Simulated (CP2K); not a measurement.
TiSe2 in CP2K: the effect of Hubbard term

TiSe2:

```
CELL_PARAMETERS angstrom
3.53600 0.00000 0.00000
-1.76800 3.06227 0.00000
0.00000 0.00000 6.00400
ATOMIC_POSITIONS crystal
Se 0.66667 0.33333 0.74480
Se 0.33333 0.66667 0.25520
Ti 0.00000 0.00000 0.00000
```

Alike in all runs:

```yaml
Program: CP2K 2026.2
Task: projected density of states
Functional: LDA
Potentials_or_basis: GTH_POTENTIALS Se GTH-PADE-q6, Ti GTH-PADE-q12; DZVP-MOLOPT-SR-GTH basis
Density_cutoff: 6123 eV
k_mesh: 7 × 7 × 4
Occupations: fermi-dirac, width 0.05 eV
Spin: no spin polarisation
SCF_solver: diagonalisation with k points
Quickstep_method: GPW
EPS_DEFAULT: 1.0E-9
EPS_SCF: 1.0E-6
MAX_SCF: 100
SCF_GUESS: ATOMIC
k_points_reduced_by_the_point_group: yes
Mesh_centred_on_Gamma: yes
```

| Hubbard term | largest force (eV/Å) |
| --- | --- |
| none | 0.27 |
| Ti d U = 2.0 eV | ? |
| Ti d U = 4.0 eV | 0.29 |
| Ti d U = 6.0 eV | 0.34 |
| Ti d U = 8.0 eV | 0.38 |

**Question.** What does the run with Hubbard term Ti d U = 2.0 eV give?

**Answer.** Largest force 0.26 eV/Å.

Worked out: A parabola through the other rows of the largest force, of slope 0.00675 eV/Å per eV there, gives 0.28 eV/Å, against the run's 0.26.

Caveats: the basis of atomic orbitals isn't converged, which shifts pressures, moduli and gaps; this program's U acts on Mulliken populations of all basis functions of the shell, so it isn't the U of plane-wave codes (some runs); energies scatter by some meV and the pressure isn't listed (some runs); U without spin polarisation on a metal has little footing (some runs); an odd mesh through Γ misses points on the zone boundary, where band edges often lie (some runs).

Cost: 5 timed runs behind this (inputs of 3 atoms) took 16 to 26 s of wall time each (median 24 s), on one thread of Arm Neoverse V2. Launch command: `OMP_NUM_THREADS=1 cp2k.psmp -i tise2_pdos.inp -o tise2_pdos.out`. The hosts were shared with other jobs, which can slow a run.
